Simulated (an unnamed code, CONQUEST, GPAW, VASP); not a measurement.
# SiC: equilibrium volume by level of theory

It takes space group F-43m (No. 216, cubic). The conventional cell has a = 4.358 Å, b = 4.358 Å, c = 4.358 Å, α = 90.00°, β = 90.00°, γ = 90.00°. Si (site symmetry -43m) is surrounded by 4 C at 1.89 Å. Around C (site symmetry -43m) lie 4 Si at 1.89 Å.

| rung | level | program and potentials | cutoff (eV) | k mesh | smearing | task | equilibrium volume (Å³/atom) | miss | notes |
| --- | --- | --- | --- | --- | --- | --- | --- | --- | --- |
| GGA | AM05 | VASP, PBE PAW files C, Si, 600 eV | 600 | 10 × 10 × 10 | fermi-dirac 0.05 | relaxation of cell and atoms | 10.32 | -0.4 % | potentials made for PBE |
| GGA + dispersion | BLYP+D4 | unnamed code, all-electron LAPW, scalar-relativistic | - | 10 × 10 × 10 | fermi-dirac 0.05 | relaxation of cell and atoms | 10.31 | -0.5 % | - |
| GGA + dispersion | BLYP+D4 | VASP, PBE PAW files C, Si, 600 eV | 600 | 10 × 10 × 10 | fermi-dirac 0.05 | relaxation of cell and atoms | (a) | ? | potentials made for PBE |
| GGA | PBE | VASP, PBE PAW files C, Si, 520 eV | 520 | 10 × 10 × 10 | fermi-dirac 0.05 | equation of state | 10.50 | +1.4 % | - |
| GGA | PBE | VASP, PBE PAW files C_GW, Si_GW, 680 eV | 680 | 10 × 10 × 10 | fermi-dirac 0.05 | relaxation of cell and atoms | 10.50 | +1.4 % | - |
| GGA | PBE | VASP, PBE PAW files C_h, Si, 980 eV | 980 | 10 × 10 × 10 | fermi-dirac 0.05 | relaxation of cell and atoms | 10.49 | +1.3 % | - |
| GGA + dispersion | PBE+D3(zero damping) | VASP, PBE PAW files C, Si, 600 eV | 600 | 10 × 10 × 10 | fermi-dirac 0.05 | relaxation of cell and atoms | 10.40 | +0.4 % | - |
| GGA + dispersion | PBE+D4 | GPAW, GPAW PAW data sets (gpaw-data 1.2.1) | 800 | 10 × 10 × 10 | fermi-dirac 0.05 | equation of state | 10.37 | +0.1 % | - |
| GGA | PBEsol | unnamed code, all-electron LAPW, scalar-relativistic | - | 10 × 10 × 10 | fermi-dirac 0.05 | relaxation of cell and atoms | (b) | ? | - |
| GGA + dispersion | PBEsol+D3(BJ) | VASP, PBE PAW files C, Si, 600 eV | 600 | 10 × 10 × 10 | fermi-dirac 0.05 | relaxation of cell and atoms | 10.17 | -1.8 % | potentials made for PBE |
| GGA + dispersion | PW91+D3(BJ) | GPAW, PAW data sets generated for this functional | 800 | 10 × 10 × 10 | fermi-dirac 0.05 | equation of state | 10.39 | +0.3 % | - |
| GGA | SOGGA | CONQUEST, PseudoDojo NC PBEsol, SZP, grid of 32 × 32 × 40 points | - | 6 × 6 × 4 | fermi-dirac 0.05 | equation of state | 10.74 | +3.7 % | coarse mesh; atomic basis; potentials made for PBEsol; cell of 4 atoms |
| GGA | revPBE | GPAW, the program's PAW data sets (release 1.2.1) made for this functional | 800 | 10 × 10 × 10 | fermi-dirac 0.05 | equation of state | 10.69 | +3.2 % | - |
| GGA + dispersion | revPBE+D3(BJ) | unnamed code, all-electron LAPW, scalar-relativistic | - | 10 × 10 × 10 | fermi-dirac 0.05 | relaxation of cell and atoms | 10.17 | -1.8 % | - |
| GGA + dispersion | revPBE+D3(zero damping) | VASP, PBE PAW files C, Si, 600 eV | 600 | 10 × 10 × 10 | fermi-dirac 0.05 | relaxation of cell and atoms | (c) | ? | potentials made for PBE |
| non-local van der Waals functional | optB86b-vdW | VASP, PBE PAW files C, Si, 600 eV | 600 | 10 × 10 × 10 | fermi-dirac 0.05 | relaxation of cell and atoms | 10.45 | +0.9 % | potentials made for PBE |
| non-local van der Waals functional | vdW-DF2 | GPAW, GPAW PAW data sets (gpaw-data 1.2.1) | 800 | 10 × 10 × 10 | fermi-dirac 0.05 | equation of state | 10.92 | +5.4 % | potentials made for PBE |
| hybrid | HSE06 | VASP, PBE PAW files C, Si, 600 eV | 600 | 5 × 5 × 5 | fermi-dirac 0.05 | relaxation of cell and atoms | 10.26 | -1.0 % | coarse mesh; potentials made for PBE |

All rows: no spin polarisation. Smearing widths are in eV. Meshes differ between rows, which moves values too. Meshes are those of the run's cell of 2 atoms unless a note names another. Relaxations start from the cell shown or near it and stop with a little pressure left. Misses use the values as printed. Runs on faulty files, with rough fits or with known faults for this quantity aren't shown. No row holds spin-orbit coupling.

Measured: 10.36 Å³/atom at 297 K (a printed reference work). The runs are for a static lattice.

Question: Estimate the values left out from the other rows.

Answer: (a) 10.33 Å³/atom, miss -0.3 %; (b) 10.34 Å³/atom, miss -0.2 %; (c) 10.41 Å³/atom, miss +0.5 %.

Cost: PBEsol cell relaxation in the unnamed code, 9.7 s on one thread. The hosts were shared, and the unnamed code was a development build.
